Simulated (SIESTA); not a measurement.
The system is CaS (Oldhamite).

```
Ca S
1.0
     0.00000    2.84300    2.84300
     2.84300    0.00000    2.84300
     2.84300    2.84300    0.00000
Ca S
1 1
Direct
  0.00000 0.00000 0.00000
  0.50000 0.50000 0.50000
```

Base run:

| Property | Result |
| --- | --- |
| Program | SIESTA 5.4.2 |
| Functional | LDA |
| Potentials or basis | PseudoDojo 0.4 standard (LDA files) |
| Basis | DZP (energy shift 0.003 Ry; two zetas on semicore shells; d shell added on Ca) |
| Grid cutoff | 800 Ry |
| Energy shift | 0.003 Ry |
| k mesh | 8 × 8 × 8 |
| Occupations | fermi-dirac, width 0.05 eV |
| Spin | no spin polarisation |

Its results: band gap on the k mesh 2.18 eV, indirect (least direct gap 3.02 eV); pressure -3.7 GPa.

Problem. The run is repeated on the same cell with these changes: functional from LDA to BLYP; potentials or basis from PseudoDojo 0.4 standard (LDA files) to PseudoDojo 0.4 standard (PBE files). What comes out?

Solution. Band gap on the k mesh 2.38 eV, indirect (least direct gap 3.19 eV); pressure 3.3 GPa.

Caveats: the basis of atomic orbitals isn't converged, which shifts pressures, moduli and gaps; the potentials were made for another functional, which shifts forces and pressure (some runs).

Wall-clock times with 2 atoms in the input: BLYP band structure, 37 s on one thread of Arm Neoverse V2; LDA band structure, 37 s on one thread of Arm Neoverse V1. Launch command of the longer: `siesta CaS.fdf > CaS.out 2>&1`. The times give a sense of scale, and aren't a controlled comparison. The hosts were shared with other jobs, which can slow a run.
